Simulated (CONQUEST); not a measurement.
Crystal: CdSe.

```
CELL_PARAMETERS angstrom
4.34202 0.00000 0.00000
0.00000 4.34202 0.00000
0.00000 0.00000 6.14054
ATOMIC_POSITIONS crystal
Cd 0.00000 0.00000 0.00000
Cd 0.50000 0.50000 0.50000
Se 0.00000 0.50000 0.75000
Se 0.50000 0.00000 0.25000
```

Measurements of this composition are mostly on another form, of space group No. 186.

```yaml
Program: CONQUEST 1.3
Task: single point
Functional: PBE
Potentials_or_basis: PseudoDojo NC PBE, DZP, grid cutoff 120 Ha
k_mesh: 6 × 6 × 5
Occupations: fermi-dirac, width 0.05 eV
Spin: no spin polarisation
```

On this cell: pressure 2.1 GPa; largest force zero by symmetry; band gap on the k mesh 0.71 eV.

The same run follows on a disturbed copy (atoms moved at random, drawn with an rms of 0.05 Å):

```
Cd Se
1.0
     4.34202    0.00000    0.00000
     0.00000    4.34202    0.00000
     0.00000    0.00000    6.14054
Cd Se
2 2
Direct
  0.00488 0.99091 0.00135
  0.50488 0.49091 0.50135
  0.49479 0.00804 0.25857
  0.99479 0.50804 0.75857
```

Question: What changes?

Answer: The energy moves by +13.9 meV/atom; pressure 2.3 GPa; largest force 0.565 eV/Å; band gap on the k mesh 0.66 eV.

Forces on the atoms (eV/Å):
```
Cd  -0.194  0.445  0.268
Cd  -0.194  0.445  0.268
Se   0.206 -0.456 -0.262
Se   0.206 -0.456 -0.262
```

Caveats: the box holds several primitive cells, so bands are folded and the points are those of the box's own zone; the basis of atomic orbitals isn't converged, which shifts pressures, moduli and gaps.

Cost: of two timed runs behind this (PBE single point), the shorter needed 24 s of wall time and the longer 30 s, on one thread of AMD EPYC 9B45 (Zen 5) or Intel Xeon 6975P-C (Granite Rapids). Launch command: `Conquest`. The hosts were shared, so the times are rough.
